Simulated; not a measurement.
LaMg3: pressure against volume scale

Results calculated with an electronic-structure code, not measured. Periodic Kohn-Sham DFT of a crystal at fixed atoms, scaled to volume_scale times the given cell; pressure positive in compression, energy less spherical unpolarised free atoms, largest_vzz the field gradient of largest size among the nuclei.

The cell before it is scaled or strained (space group Fm-3m, No. 225):
```
LaMg3
1.0
      0.0000     3.7465     3.7465
      3.7465     0.0000     3.7465
      3.7465     3.7465     0.0000
La Mg
1 3
Direct
  0.00000 0.00000 0.00000
  0.50000 0.50000 0.50000
  0.25000 0.25000 0.25000
  0.75000 0.75000 0.75000
```

Settings of every row: method all-electron PAW; functional LDA; relativity scalar; k mesh 9x9x9; filling fermi-dirac; smearing width 0.03 eV; nucleus gaussian.

Atom start moment: 0 on all atoms.

Limits: no spin-orbit coupling on heavy atoms.

```csv
row,volume scale,V (Å³/atom),pressure (GPa)
1,0.94,24.716,-0.096
2,0.98,25.768,?
3,1,26.293,-2.368
4,1.01,26.556,-2.685
5,1.04,27.345,-3.547
```

Question: what pressure should row 2 give?

Worked fit of pressure. Take u = (V_r/V)^(2/3) − 1 with V_r = 26.425 Å³ an atom, which is twice the finite (Eulerian) strain; such expansions in the strain, on which the Birch-Murnaghan equation of state is built, carry the rest volume and the bulk modulus. The shown rows have u = 0.04558, 0.00334, -0.00329, -0.02256. Least squares give pressure = −2.529 + 47.855 × u + 121.2 × u² GPa; a straight line predicts inner rows, each left out in turn, worse (root mean square 0.081 against 0.00033 GPa). All shown rows lie on it to the printed digit. The withheld row has u = 0.01693, so the fit gives −2.529 + 47.855 × (0.01693) + 121.2 × (0.01693)² = -1.684 GPa.

The calculation gave -1.684 GPa. The fit meets it to the printed digit.

Run times: 5 timed runs behind this (inputs of 4 atoms) took 12 to 27 s of wall time each (median 13 s), on one thread of Arm Neoverse V1. Launch command: `dft run input.yaml --threads 1 --pin off --max-ram 4096MiB --backend cpu --events-out ev --progress --plain --runs-dir out`. The hosts were shared, so the times are rough. The program was a development build.
